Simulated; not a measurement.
**SrWO4: do the settings matter for the field gradients?**

Cell: an entry of the Crystallography Open Database (COD; perhaps a calculated or model structure) (listed for 0.2 GPa), ions relaxed with PBE at fixed cell.

Space group I4_1/a:1 (No. 88); a = 5.3910, c = 11.8930 Å.

```
site  Wyckoff  site symmetry       x       y       z
  Sr       4a           -4..  0.0000  0.5000  0.2500
   W       4b           -4..  0.5000  0.0000  0.2500
   O      16f              1  0.7370  0.8560  0.1666
```

One atom of each set is listed; the run and its k-mesh use a cell of 12 atoms with edges of 7.06, 7.06, 7.06 Å.

Reference run. Level of theory: DFT, PBE, plane waves and PAW, scalar-relativistic, 420 eV cutoff, Γ-centred 5×5×5 k-points, Fermi–Dirac smearing 0.02 eV.

Q: The input is changed as follows: `total_charge`: not typed → 1; `scf.occupations.width`: 0.02 → not typed; `scf.occupations.method`: fermi_dirac → tetrahedron. What happens to V_zz (10²¹ V/m²) and η?

A: 

```json
{"site": "Sr", "V_zz reference": "-3.04", "η reference": "0.00", "V_zz changed": "-3.08", "η changed": "0.00"}
{"site": "W", "V_zz reference": "11.83", "η reference": "0.00", "V_zz changed": "10.04", "η changed": "0.00"}
{"site": "O", "V_zz reference": "2.06", "η reference": "0.46", "V_zz changed": "-1.88", "η changed": "0.53"}
```

The largest change of V_zz along a kept axis is on W, from 11.83 to 10.04. In per cent, |V_zz| changes by +1 on Sr, -15 on W (all sites that start above 2, bar those whose gradient vanishes or changes sign or whose main axis turns by over 40°). On O the largest principal value lies along another axis in the second run, so the two V_zz can't be compared directly. The changed cell holds a charge of +1 on a uniform background, so it isn't the neutral crystal. It has an odd number of electrons and no spin polarisation, so the extra carrier is shared by both spins and spread out, where a real one carries spin and can localise. The gap no longer holds the Fermi energy in the changed run, so its gradients also hang on the k-mesh and the smearing. New warnings: band table not solved further, tetrahedron derivatives may miss energy slope.

On the reference run: Without spin–orbit coupling the gradients at and beside W can be off by some per cent, at some sites by more.

Timing: of two timed runs behind this (inputs of 12 atoms), the shorter took 7.8 s of wall time and the longer 23 s, on one thread of AMD EPYC 9R45 (Zen 5). Launch command: `dft run input.yaml --threads 1 --pin off --max-ram 3072MiB --backend cpu --events-out ev --progress --plain --runs-dir out`. The hosts were shared with other jobs. The program was a development build.
